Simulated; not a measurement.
**Field gradients of Ba4CaTi5O15 from run to run**

Cell of run 1: a Materials Project structure (computed, not necessarily an observed phase).

Space group P4/mmm (No. 123); a = 4.0090, c = 20.0382 Å.

```
site  Wyckoff  site symmetry       x       y       z
 Ba1       2g            4mm  0.0000  0.0000  0.1983
 Ba2       2g            4mm  0.0000  0.0000  0.4000
  Ca       1a          4/mmm  0.0000  0.0000  0.0000
 Ti6       2h            4mm  0.5000  0.5000  0.0958
 Ti7       2h            4mm  0.5000  0.5000  0.2993
 Ti8       1d          4/mmm  0.5000  0.5000  0.5000
 O11       1c          4/mmm  0.5000  0.5000  0.0000
 O12       2h            4mm  0.5000  0.5000  0.1983
 O13       2h            4mm  0.5000  0.5000  0.3998
 O16       4i           2mm.  0.5000  0.0000  0.0933
 O17       4i           2mm.  0.5000  0.0000  0.2997
 O18       2e           mmm.  0.5000  0.0000  0.5000
```

One atom of each set is listed.

All runs are DFT with the program (plane waves and PAW, scalar-relativistic unless spin–orbit coupling is named, Γ-centred meshes, Fermi–Dirac smearing where given) in this cell.

Run 1: PBE, atoms as given; 420 eV, 5×5×1 k-points, smearing 0.02 eV.
Run 2: r2SCAN, atoms as given; 500 eV, 5×5×1 k-points, smearing 0.02 eV.
Run 3: PBE, gradients read without the response of the cores, atoms as given; 420 eV, 5×5×1 k-points, smearing 0.02 eV.

| run | O13 V_zz (η) | O17 V_zz (η) | O18 V_zz (η) |
| --- | --- | --- | --- |
| 1 | 2.75 (0.00) | 2.51 (0.09) | 2.59 (0.00) |
| 2 | 3.16 (0.00) | 2.92 (0.07) | 2.99 (0.00) |
| 3 | ? | ? | ? |

V_zz in 10²¹ V/m²; 3 of the 12 sets of like atoms are followed.

Question: Estimate the row of run 3.

Answer: O13: 2.84 (0.00); O17: 2.60 (0.08); O18: 2.68 (0.00). It lies nearest to run 1, from whose tensors on these sites it differs by 0.09 at most (largest principal value of the difference, on O13). Taken one at a time, the functional (r2SCAN with its higher cutoff) moves the tensors on these sites by up to 0.41 (largest principal value of the change, on O13), the response of the cores by 0.09 (O13).

In runs 1, 2, 3 the atoms aren't at the calculated equilibrium (largest force 0.25, 0.35, 0.25 eV/Å). The cell isn't the equilibrium one in run 2 (calculated pressure -5 GPa), and the entry's cell may itself be off.

Cost: 3 timed runs behind this (inputs of 25 atoms) took 19 to 40 s of wall time each, on one thread of Intel Xeon Platinum 8375C (Ice Lake). Launch command: `dft run input.yaml --threads 1 --pin off --max-ram 2560MiB --backend cpu --events-out ev --progress --plain --runs-dir out`. The hosts were shared with other jobs. The program was a development build.
